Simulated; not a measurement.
## Structures of NbN: which is lowest?

Plane-wave DFT with scalar-relativistic PAW potentials, cutoff 420 eV, Γ-centred meshes chosen by cell and gap, Gaussian smearing with energies taken to zero width. Every cell was relaxed (cell and atoms) in a run of its own, within the symmetry of its start. Functional: LDA.

Relaxed structures (starts from databases or built by putting these elements on another compound's sites):
A. Fm-3m, 2 atoms in the computed cell, a = 4.356 Å; sites (symmetry × multiplicity) Nb m-3m × 4, N m-3m × 4; start: database
B. P6_3/mmc, 4 atoms in the computed cell, a = 2.942 Å, c = 5.477 Å; sites (symmetry × multiplicity) Nb -6m2 × 2, N -3m. × 2; start: database

**Question.** Rank them by energy. Could pressure change the order?

**Answer.**
| structure | group | E − E(lowest) (meV/atom) | V (Å³/atom) | gap on mesh (eV) |
| --- | --- | --- | --- | --- |
| B | P6_3/mmc | 0.0 | 10.26 | 0.00 |
| A | Fm-3m | 155 | 10.33 | 0.00 |

B is lowest, 155 meV/atom under A. The lowest is also the densest of these, so pressure wouldn't bring one of the others in at first order. Other structures may lie lower than all of these, and vibrations aren't counted.

Of two timed runs behind this (LDA cell relaxation; inputs of 2 to 4 atoms), the shorter took 45 s of wall time and the longer 2.1 min, on one thread of AMD EPYC (Zen 3) or Intel Xeon at 2.5 GHz (Skylake/Cascade Lake). The hosts were shared, so the times are rough. The program was a development build.
